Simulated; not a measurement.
Cd2SeS (P3m1) from a database structure at its r2SCAN geometry, in a plane-wave code. The base run uses PBE on a modest mesh; each further run changes one setting, sensibly or not. Doubtful ones may also carry a cap on iterations. All numbers are computed, and spin polarisation is off unless an edit sets a moment.

Base input:
```yaml
crystal:
  lattice:
    - [4.2505758424, 0.0, 0.0]
    - [-2.1252879212, 3.6811066602, 0.0]
    - [0.0, 0.0, 6.9293159014]
  atoms:
    - { symbol: Cd, position: [0.0, 0.0, 0.4893169006] }
    - { symbol: Cd, position: [0.3333333333, 0.6666666667, 0.0105805835] }
    - { symbol: Se, position: [0.3333333333, 0.6666666667, 0.6264328148] }
    - { symbol: S, position: [0.0, 0.0, 0.1216687011] }
kpoints:
  mp_grid: { grid: [6, 6, 4] }
hamiltonian:
  xc: pbe
scf:
  occupations: { method: fixed }
  n_extra_bands: 5
output:
  forces: true
  stress: true
  eigenvalues: true
```

Base results:
```
Basis set: ecut = 420 eV, 2093 PW (Γ)
Symmetry: 6 space group operations
Space group: P3m1 (ITA 156)
k-points: 24 of 144 (time reversal used)
SCF converged after 7 iterations
Free energy (F): -22882.577828 eV
Fermi energy:    6.981770 eV
--- Forces (eV/Å), atoms counted from 1 ---
  atom   1  Cd      0.00000      0.00000    -0.01513
  atom   2  Cd      0.00000      0.00000      0.00865
  atom   3  Se      0.00000      0.00000      0.01342
  atom   4  S       0.00000      0.00000    -0.00696
--- Stress (GPa, compression-positive) ---
        1.383852       0.000000       0.000000
        0.000000       1.383852       0.000000
        0.000000       0.000000       1.440383
  P = ⅓ Tr σ = 1.4027 GPa (14.027 kbar)
```
The gap over this mesh is 0.744 eV.

Command: `dft run input.yaml --threads 4 --pin off --max-ram 4608MiB --backend cpu --events-out ev --progress --plain --runs-dir out`. It took 5.1 s on 4 threads of Intel(R) Xeon(R) Processor @ 2.50GHz (Skylake/Cascade Lake), on a shared host; peak host memory 0.44 GiB.

Q: What happens with this change?
```yaml
scf:
  mixing: { ndim: 30 }
  max_iter: 65
```

A: It converges in 6 iterations against the base's 7. This key steers the way to the solution, not the solution: the results stay as they were.

Q: What happens with this change?
```yaml
scf:
  eigensolver: { kind: dense }
```

A: The run had no result when its short time limit came, after 1 iteration (the base needs 7).
```
SCF iter   1: HF=-22882.577945 eV  Δρ=7.76e-4  dr2=1.47e-3
```
```
Error: SIGTERM received: cancelled by the caller after 1 completed SCF iterations
```

Q: The input is altered as follows. How does the run end?
```yaml
scf:
  max_iter: 53
basis:
  ecutrho_ratio: 8
```

A: Energy, stress and gap stay within 1 meV an atom, 0.1 GPa and 0.005 eV of the base. The result hardly depends on this setting here.

One of the further runs printed
```
SCF converged after 8 iterations
Free energy (F): -22490.770452 eV
Fermi energy:    6.672919 eV
--- Forces (eV/Å), atoms counted from 1 ---
  atom   1  Cd      0.00000      0.00000      0.00735
  atom   2  Cd      0.00000      0.00000    -0.00837
  atom   3  Se      0.00000      0.00000    -0.03025
  atom   4  S       0.00000      0.00000      0.03126
--- Stress (GPa, compression-positive) ---
       -3.432065       0.000000       0.000000
        0.000000      -3.432065       0.000000
        0.000000       0.000000      -3.386162
  P = ⅓ Tr σ = -3.4168 GPa (-34.168 kbar)
```

Q: Which setting had been changed?
A. scf.occupations: methfessel_paxton 4
B. kpoints.mp_grid.grid: [8, 8, 1]
C. basis.ecutrho_ratio: 12
D. hamiltonian.xc: lda

A: D. The mean stress moves by -4.82 GPa and the gap on the mesh by -0.273 eV (to 0.471). It's another functional on the same cell, so totals aren't comparable.

One of the further runs printed
```
SCF converged after 7 iterations
Free energy (F): -22882.583955 eV
Fermi energy:    6.981271 eV
--- Forces (eV/Å), atoms counted from 1 ---
  atom   1  Cd      0.00000      0.00000    -0.01507
  atom   2  Cd      0.00000      0.00000      0.00852
  atom   3  Se      0.00000      0.00000      0.01346
  atom   4  S       0.00000      0.00000    -0.00692
--- Stress (GPa, compression-positive) ---
        1.381849       0.000000       0.000000
        0.000000       1.381849       0.000000
        0.000000       0.000000       1.438062
  P = ⅓ Tr σ = 1.4006 GPa (14.006 kbar)
```

Q: Which setting had been changed?
A. kpoints.mp_grid.grid: [8, 8, 1]
B. basis.ecutrho_ratio: 12
C. scf.occupations: gaussian 0.2
D. basis.ecutwfc: 750

A: D. 5131 plane waves in place of 2093. The free energy moves by -1.5 meV an atom, the mean stress by 0.00 GPa and the gap on the mesh by +0.001 eV (to 0.745). The base cutoff was converged to that degree.

Q: Predict the outcome of this edit.
```yaml
scf:
  mixing: { preconditioner: none }
```

A: It converges in 6 iterations against the base's 7. This key steers the way to the solution, not the solution: the results stay as they were.

Spin-orbit coupling is left out.
